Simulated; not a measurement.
## MgTe: single point with PBE

Crystal: MgTe.

```
Te Mg
1.0
     0.00000    2.97240    2.97240
     2.97240    0.00000    2.97240
     2.97240    2.97240    0.00000
Te Mg
1 1
Direct
  0.50000 0.50000 0.50000
  0.00000 0.00000 0.00000
```

The cell comes from a database or a generator and needn't be the stable form of this composition.

- Program: an electronic-structure code
- Task: single point
- Functional: PBE
- Potentials or basis: built-in PAW
- Cutoff: 420 eV (not typed: the program's choice for these potentials)
- k mesh: 8 × 8 × 8
- Occupations: gaussian, width 0.02 eV
- Spin: no spin polarisation

```
Pressure               : 0.7 GPa
Band gap on the k mesh : 0.46 eV, indirect (least direct gap 2.20 eV)
```

Levels at points of the mesh, in eV from the valence-band top:
| k point | band 11 | band 12 | band 13 | band 14 | band 15 | band 16 |
| --- | --- | --- | --- | --- | --- | --- |
| (0.00, 0.00, 0.00) | 0.00 | 0.00 | 0.00 | 2.20 | 6.03 | 6.03 |
| (0.00, 0.00, -0.50) | -4.84 | -0.51 | -0.51 | 3.19 | 4.47 | 4.47 |
| (0.00, -0.50, -0.50) | -4.08 | -1.81 | -1.81 | 0.46 | 3.11 | 10.05 |

Wall time 0.85 s on 2 threads of Arm Neoverse V2, on a shared host, peak memory 0.3 GiB.

Caveat: spin-orbit coupling is left out, which moves the levels of the heavy elements. A hybrid or GW would open this gap; PBE tends to underestimate it.
